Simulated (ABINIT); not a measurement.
# Li2S (Fm-3m) in ABINIT: notebook

Aim: see how the results for Li2S move with the level of theory and the settings. Levels: PBEsol, SCAN, LDA. Tasks: single point.

All numbers are computed with ABINIT 10.8.3 (patched build); they aren't measurements. Logs are shortened: lines on timing, memory, paths and dates and some standing lists are left out, and cuts for length are marked. The log counts tension as positive stress, the text compression.

**1. The crystal as given**

It takes space group Fm-3m (No. 225, cubic). The conventional cell has a = 5.689 Å, b = 5.689 Å, c = 5.689 Å, α = 90.00°, β = 90.00°, γ = 90.00°. S (site symmetry m-3m) is surrounded by 8 Li at 2.46 Å. Around Li (site symmetry -43m) lie 4 S at 2.46 Å.

**2. Single point, PBEsol (cell strained at random)**

Contents of run.abi:

```
pp_dirpath "./"
pseudos "S.upf, Li.upf"

acell 3.9997866712 4.0921197046 4.080744603 Angstrom
rprim
     0.0182044709     0.7021764486     0.7117702103
     0.7105566821     0.0099339714     0.7035698386
     0.7152454476     0.6988356973     0.0072538232
ntypat 2
znucl 16 3
natom 3
typat 1 2 2
xred
     0.0000000000     0.0000000000     0.0000000000
     0.7500000000     0.7500000000     0.7500000000
     0.2500000000     0.2500000000     0.2500000000
chkprim 0
chksymtnons 0
tolsym 1.0e-6

ecut 33.0

kptopt 1
ngkpt 6 6 6
nshiftk 1
shiftk 0.0 0.0 0.0

ixc -116133

nband 10
occopt 3
tsmear 0.05 eV

nstep 100
tolvrs 1.0e-10

iomode 3
prtwf 0
prteig 0
prtebands 0
prtden 1
prtvha 1
prtvclmb 1
prtpot 1
prtelf 1
```

Potentials or basis: PseudoDojo NC SR PBEsol v0.4.1 standard.

The run is started by

```
> abinit run.abi > log 2>&1
```

run.abo:

```text
.Version 10.8.3 of ABINIT
 Symmetries : space group P-1 (#  2); Bravais aP (primitive triclinic)
================================================================================
 Values of the parameters that define the memory need of the present run
     intxc =       0    ionmov =       0      iscf =       7    lmnmax =       6
     lnmax =       6     mgfft =      40  mpssoang =       3    mqgrid =    3001
     natom =       3  nloc_mem =       1    nspden =       1   nspinor =       1
    nsppol =       1      nsym =       2    n1xccc =    2501    ntypat =       2
    occopt =       3   xclevel =       2
       mpw =        2828          nfft =       64000          nkpt =         112
================================================================================
================================================================================

--------------------------------------------------------------------------------
------------- Echo of variables that govern the present computation ------------
--------------------------------------------------------------------------------
 -outvars: echo values of preprocessed input variables --------
            acell      7.5585013706E+00  7.7329855161E+00  7.7114896894E+00 Bohr
              amu      3.20660000E+01  6.94100000E+00
          chkprim           0
      chksymtnons           0
             ecut      3.30000000E+01 Hartree
                       outvar_i_n : Printing only first  50 k-points.
              ixc     -116133
                       outvar_i_n : Printing only first  50 k-points.
         kptrlatt        6    0    0      0    6    0      0    0    6
          kptrlen      4.49245309E+01
            natom           3
            nband          10
            ngfft          40      40      40
             nkpt         112
            nstep         100
             nsym           2
           ntypat           2
                       prtocc : prtvol=0, do not print more k-points.
           occopt           3
        prtebands           0
           prteig           0
           prtelf           1
           prtpot           1
         prtvclmb           1
           prtvha           1
            prtwf           0
            rprim      1.8204470900E-02  7.0217644860E-01  7.1177021030E-01
                       7.1055668210E-01  9.9339714000E-03  7.0356983860E-01
                       7.1524544760E-01  6.9883569730E-01  7.2538232000E-03
          spgroup           2
           tolsym      1.00000000E-06
           tolvrs      1.00000000E-10
           tsmear      1.83746611E-03 Hartree
            typat      1  2  2
                       outvars : Printing only first  50 k-points.
           xangst      0.0000000000E+00  0.0000000000E+00  0.0000000000E+00
                       4.4244232502E+00  4.2757327501E+00  4.3167165001E+00
                       1.4748077501E+00  1.4252442500E+00  1.4389055000E+00
            xcart      0.0000000000E+00  0.0000000000E+00  0.0000000000E+00
                       8.3609482079E+00  8.0799638853E+00  8.1574119483E+00
                       2.7869827360E+00  2.6933212951E+00  2.7191373161E+00
             xred      0.0000000000E+00  0.0000000000E+00  0.0000000000E+00
                       7.5000000000E-01  7.5000000000E-01  7.5000000000E-01
                       2.5000000000E-01  2.5000000000E-01  2.5000000000E-01
            znucl       16.00000    3.00000

================================================================================

 chkinp: Checking input parameters for consistency.

================================================================================
== DATASET  1 ==================================================================

--- !DatasetInfo
iteration_state: {dtset: 1, }
dimensions: {natom: 3, nkpt: 112, mband: 10, nsppol: 1, nspinor: 1, nspden: 1, mpw: 2828, }
cutoff_energies: {ecut:  33.0, pawecutdg:  -1.0, }
electrons: {nelect:   1.20000000E+01, charge:   0.00000000E+00, occopt:   3.00000000E+00, tsmear:   1.83746611E-03, }
meta: {optdriver: 0, ionmov: 0, optcell: 0, iscf: 7, paral_kgb: 0, }
...

 Real(R)+Recip(G) space primitive vectors, cartesian coordinates (Bohr,Bohr^-1):
 R(1)=  0.1375985  5.3074016  5.3799161  G(1)= -0.0943756  0.0956163  0.0939627
 R(2)=  5.4947245  0.0768193  5.4406954  G(2)=  0.0923792 -0.0955018  0.0918519
 R(3)=  5.5156079  5.3890643  0.0559378  G(3)=  0.0916286  0.0927549 -0.0938482
 Unit cell volume ucvol=  3.1063080E+02 bohr^3
 Angles (23,13,12)=  5.86497553E+01  5.94100993E+01  5.86214022E+01 degrees

 getcut: wavevector=  0.0000  0.0000  0.0000  ngfft=  40  40  40
         ecut(hartree)=     33.000   => boxcut(ratio)=   2.00078

--- Pseudopotential description ------------------------------------------------
- pspini: atom type   1  psp file is ./S.upf
12 -116133 2 -1 1146                          pspcod,pspxc,lmax,lloc,mmax
     nproj     2     2     2

- pspini: atom type   2  psp file is ./Li.upf
12 -116133 1 -1 1944                          pspcod,pspxc,lmax,lloc,mmax
     nproj     2     2     0

   1.67230895E+02                                ecore*ucvol(ha*bohr**3)
--------------------------------------------------------------------------------

================================================================================

--- !BeginCycle
iteration_state: {dtset: 1, }
solver: {iscf: 7, nstep: 100, nline: 4, wfoptalg: 0, }
tolerances: {tolvrs: 1.00E-10, }
...

     iter   Etot(hartree)      deltaE(h)  residm     vres2
 ETOT  1  -25.448074974222    -2.545E+01 6.276E-02 7.275E+01
 ETOT  2  -25.473108978590    -2.503E-02 5.411E-03 7.712E+00
 ETOT  3  -25.474404724339    -1.296E-03 1.172E-03 4.834E-02
 ETOT  4  -25.474408905907    -4.182E-06 9.536E-04 3.310E-03
 ETOT  5  -25.474409064028    -1.581E-07 1.795E-04 2.746E-04
 ETOT  6  -25.474409074174    -1.015E-08 4.253E-04 5.102E-06
 ETOT  7  -25.474409074333    -1.596E-10 9.006E-05 9.328E-08
 ETOT  8  -25.474409074338    -4.722E-12 2.429E-04 5.109E-09
 ETOT  9  -25.474409074338    -3.553E-14 4.012E-05 8.809E-11

 At SCF step    9       vres2   =  8.81E-11 < tolvrs=  1.00E-10 =>converged.

 Compute ELF
--------------------------------------------------------------------------------

 Compute kinetic energy density

 Compute gradient of the electron density
 Electron Localization Function (ELF) [min:0;max:1]
)     Maximum=    1.0000E+00  at reduced coord.    0.7500    0.7500    0.7500
)     Minimum=    1.5193E-08  at reduced coord.    0.0000    0.0000    0.0000
   Integrated=    1.1128E+02

--------------------------------------------------------------------------------
 End of ELF section

 Cartesian components of stress tensor (hartree/bohr^3)
  sigma(1 1)=  5.71857427E-05  sigma(3 2)= -2.89418664E-06
  sigma(2 2)=  5.68734367E-06  sigma(3 1)=  2.60016675E-05
  sigma(3 3)=  3.51174276E-05  sigma(2 1)=  3.55389635E-05

--- !ResultsGS
iteration_state: {dtset: 1, }
comment   : Summary of ground state results
lattice_vectors:
- [  0.1375985,   5.3074016,   5.3799161, ]
- [  5.4947245,   0.0768193,   5.4406954, ]
- [  5.5156079,   5.3890643,   0.0559378, ]
lattice_lengths: [   7.55850,    7.73299,    7.71149, ]
lattice_angles: [ 58.650,  59.410,  58.621, ] # degrees, (23, 13, 12)
lattice_volume:   3.1063080E+02
convergence: {deltae: -3.553E-14, res2:  8.809E-11, residm:  4.012E-05, diffor: null, }
etotal    :  -2.54744091E+01
entropy   :   0.00000000E+00
fermie    :   9.27486545E-02
cartesian_stress_tensor: # hartree/bohr^3
- [  5.71857427E-05,   3.55389635E-05,   2.60016675E-05, ]
- [  3.55389635E-05,   5.68734367E-06,  -2.89418664E-06, ]
- [  2.60016675E-05,  -2.89418664E-06,   3.51174276E-05, ]
pressure_GPa:  -9.6099E-01
xred      :
- [  0.0000E+00,   0.0000E+00,   0.0000E+00,  S]
- [  7.5000E-01,   7.5000E-01,   7.5000E-01, Li]
- [  2.5000E-01,   2.5000E-01,   2.5000E-01, Li]
cartesian_forces: # hartree/bohr
- [ -0.00000000E+00,  -0.00000000E+00,  -0.00000000E+00, ]
- [ -1.86681478E-04,   4.84334315E-04,   6.69775580E-04, ]
- [  1.86681478E-04,  -4.84334315E-04,  -6.69775580E-04, ]
force_length_stats: {min:   0.00000000E+00, max:   8.47365936E-04, mean:   5.64910624E-04, }
...

 Integrated electronic density in atomic spheres:
 ------------------------------------------------
 Atom  Sphere_radius  Integrated_density
    1        2.00000          3.93511028
    2        2.00000          2.26844201
    3        2.00000          2.26844201
================================================================================

 ----iterations are completed or convergence reached----

 Mean square residual over all n,k,spin=   90.813E-09; max=  40.117E-06
 reduced coordinates (array xred) for    3 atoms
       0.000000000000      0.000000000000      0.000000000000
       0.750000000000      0.750000000000      0.750000000000
       0.250000000000      0.250000000000      0.250000000000
 rms dE/dt=  3.2479E-03; max dE/dt=  6.1482E-03; dE/dt below (all hartree)
    1       0.000000000000      0.000000000000      0.000000000000
    2      -0.006148206078     -0.002655487802     -0.001617912681
    3       0.006148206078      0.002655487802      0.001617912681

 cartesian coordinates (angstrom) at end:
    1      0.00000000000000     0.00000000000000     0.00000000000000
    2      4.42442325017452     4.27573275014432     4.31671650006523
    3      1.47480775005817     1.42524425004811     1.43890550002174

 cartesian forces (hartree/bohr) at end:
    1     -0.00000000000000    -0.00000000000000    -0.00000000000000
    2     -0.00018668147783     0.00048433431494     0.00066977557958
    3      0.00018668147783    -0.00048433431494    -0.00066977557958
 frms,max,avg= 3.9945213E-04 6.6977558E-04   0.000E+00  0.000E+00  0.000E+00 h/b

 cartesian forces (eV/Angstrom) at end:
    1     -0.00000000000000    -0.00000000000000    -0.00000000000000
    2     -0.00959954755614     0.02490547184072     0.03444124507036
    3      0.00959954755614    -0.02490547184072    -0.03444124507036
 frms,max,avg= 2.0540655E-02 3.4441245E-02   0.000E+00  0.000E+00  0.000E+00 e/A
 length scales=  7.558501370624  7.732985516125  7.711489689446 bohr
              =  3.999786671200  4.092119704600  4.080744603000 angstroms
 Fermi (or HOMO) energy (hartree) =   0.09275   Average Vxc (hartree)=  -0.31803
 Eigenvalues (hartree) for nkpt= 112  k points:
 kpt#   1, nband= 10, wtk=  0.00463, kpt=  0.0000  0.0000  0.0000 (reduced coord)
  -1.56088   -1.55918   -0.36712    0.03599    0.03842    0.04035    0.18861    0.25736
   0.26360    0.27260
      occupation numbers for kpt#   1
   2.00000    2.00000    2.00000    2.00000    2.00000    2.00000    0.00000    0.00000
   0.00000    0.00000
 prteigrs : prtvol=0 or 1, do not print more k-points.

--- !EnergyTerms
iteration_state     : {dtset: 1, }
comment             : Components of total free energy in Hartree
kinetic             :  1.43074066100137E+01
hartree             :  4.75398029484715E+00
xc                  : -6.49013080277726E+00
Ewald energy        : -1.51098613622392E+01
psp_core            :  5.38359030457338E-01
local_psp           : -1.59784999286040E+01
non_local_psp       : -7.49566291603551E+00
internal            : -2.54744090743379E+01
'-kT*entropy'       :  7.56785018860993E-16
total_energy        : -2.54744090743379E+01
total_energy_eV     : -6.93193984709931E+02
band_energy         : -7.02052521898037E+00
...

 Cartesian components of stress tensor (hartree/bohr^3)
  sigma(1 1)=  5.71857427E-05  sigma(3 2)= -2.89418664E-06
  sigma(2 2)=  5.68734367E-06  sigma(3 1)=  2.60016675E-05
  sigma(3 3)=  3.51174276E-05  sigma(2 1)=  3.55389635E-05

-Cartesian components of stress tensor (GPa)         [Pressure= -9.6099E-01 GPa]
- sigma(1 1)=  1.68246264E+00  sigma(3 2)= -8.51499109E-02
- sigma(2 2)=  1.67327428E-01  sigma(3 1)=  7.64995469E-01
- sigma(3 3)=  1.03319039E+00  sigma(2 1)=  1.04559241E+00

== END DATASET(S) ==============================================================
================================================================================

 -outvars: echo values of variables after computation  --------
            acell      7.5585013706E+00  7.7329855161E+00  7.7114896894E+00 Bohr
           etotal     -2.5474409074E+01
            fcart     -0.0000000000E+00 -0.0000000000E+00 -0.0000000000E+00
                      -1.8668147783E-04  4.8433431494E-04  6.6977557958E-04
                       1.8668147783E-04 -4.8433431494E-04 -6.6977557958E-04
            rprim      1.8204470900E-02  7.0217644860E-01  7.1177021030E-01
                       7.1055668210E-01  9.9339714000E-03  7.0356983860E-01
                       7.1524544760E-01  6.9883569730E-01  7.2538232000E-03
           strten      5.7185742693E-05  5.6873436664E-06  3.5117427611E-05
                      -2.8941866448E-06  2.6001667504E-05  3.5538963546E-05
           xangst      0.0000000000E+00  0.0000000000E+00  0.0000000000E+00
                       4.4244232502E+00  4.2757327501E+00  4.3167165001E+00
                       1.4748077501E+00  1.4252442500E+00  1.4389055000E+00
             xred      0.0000000000E+00  0.0000000000E+00  0.0000000000E+00
                       7.5000000000E-01  7.5000000000E-01  7.5000000000E-01
                       2.5000000000E-01  2.5000000000E-01  2.5000000000E-01
 Calculation completed.
```

It took 72 s on 1 thread of Arm Neoverse V2, shared host; peak memory 0.12 GiB.

What came out:

```yaml
Free_energy: -693.1940 eV
Pressure: -1.0 GPa
Largest_force: 0.044 eV/Å
Band_gap_on_the_k_mesh: 3.11 eV, indirect (least direct gap 4.03 eV)
Valence_electrons_inside_the_program's_atomic_spheres: S 3.94; Li 2.27
```

Forces on the atoms (eV/Å):
```
S    0.000  0.000  0.000
Li  -0.010  0.025  0.034
Li   0.010 -0.025 -0.034
```

Stress tensor (GPa, compression positive):
```
-1.68 -1.05 -0.77
-1.05 -0.17  0.09
-0.77  0.09 -1.03
```

Levels at points of the mesh, in eV from the valence-band top:
```
           k point  band 2  band 3  band 4  band 5  band 6  band 7  band 8  band 9  band 10
(0.00, 0.00, 0.00)  -43.53  -11.09   -0.12   -0.05    0.00    4.03    5.91    6.08     6.32
(0.50, 0.00, 0.00)  -43.55  -10.62   -2.99   -0.70   -0.59    5.83    6.24    6.45     8.22
(0.00, 0.50, 0.00)  -43.55  -10.64   -3.00   -0.64   -0.53    5.91    6.32    6.52     8.19
(0.50, 0.50, 0.00)  -43.54  -10.52   -2.27   -1.60   -1.40    3.16    6.96   10.67    11.21
(0.00, 0.00, 0.50)  -43.55  -10.65   -3.00   -0.61   -0.51    5.90    6.27    6.68     8.19
(0.50, 0.00, 0.50)  -43.54  -10.50   -2.22   -1.63   -1.49    3.11    6.89   10.79    11.07
(0.00, 0.50, 0.50)  -43.54  -10.54   -2.30   -1.46   -1.44    3.21    7.01   10.77    11.02
(0.50, 0.50, 0.50)  -43.55  -10.68   -3.00   -0.56   -0.45    5.99    6.46    6.60     8.16
```

**3. Single point, SCAN**

Contents of run.abi:

```
# Pseudopotentials
pp_dirpath "./"
pseudos "S.upf, Li.upf"

# Structure
acell 4.0227304782 4.0227304782 4.0227304782 Angstrom
rprim
     0.0000000000     0.7071067812     0.7071067812
     0.7071067812     0.0000000000     0.7071067812
     0.7071067812     0.7071067812     0.0000000000
ntypat 2
znucl 16 3
natom 3
typat 1 2 2
xcart
     0.0000000000     0.0000000000     0.0000000000
     4.2667500000     4.2667500000     4.2667500000
     1.4222500000     1.4222500000     1.4222500000 Angstrom

# Plane-wave basis
ecut 53.0

# k points
kptopt 1
ngkpt 6 6 6
nshiftk 1
shiftk 0.0 0.0 0.0

# Exchange and correlation
ixc -263267
usekden 1
nc_xccc_gspace 1
boxcutmin 3.0

# Bands and occupations
nband 10
occopt 3
tsmear 0.00183747

# SCF cycle
nstep 100
tolvrs 1.0e-9

# Output
iomode 3
prtwf 0
prtden 0
prteig 0
prtebands 0
enunit 1
```

Potentials or basis: PseudoDojo NC SR PBE v0.5 stringent.

The run is started by

```
> abinit run.abi > log 2>&1
```

Run time: 5.4 min. Hardware: 1 thread of Arm Neoverse V2, shared host; peak memory 0.3 GiB.

Results (log left out):

```yaml
Free_energy: -705.7657 eV
Pressure: -0.2 GPa
Band_gap_on_the_k_mesh: 3.87 eV, indirect (least direct gap 4.88 eV)
Valence_electrons_inside_the_program's_atomic_spheres: S 3.98; Li 2.25
```

Levels at points of the mesh, in eV from the valence-band top:
```tsv
k point	band 3	band 4	band 5	band 6	band 7	band 8	band 9	band 10
(0.00, 0.00, 0.00)	-11.60	0.00	0.00	0.00	4.88	6.96	6.96	6.96
(0.50, 0.00, 0.00)	-11.16	-2.91	-0.50	-0.50	6.84	7.24	7.24	9.07
(0.50, 0.50, 0.00)	-11.02	-2.20	-1.42	-1.42	3.87	7.79	12.11	12.11
```

Caveat: a meta-GGA on potentials with a model core is unreliable; the potentials were made for another functional, which shifts forces and pressure. SCAN opens gaps a little over a GGA but as a rule still falls short of measured ones.

(Continued in part 2 of 2.)
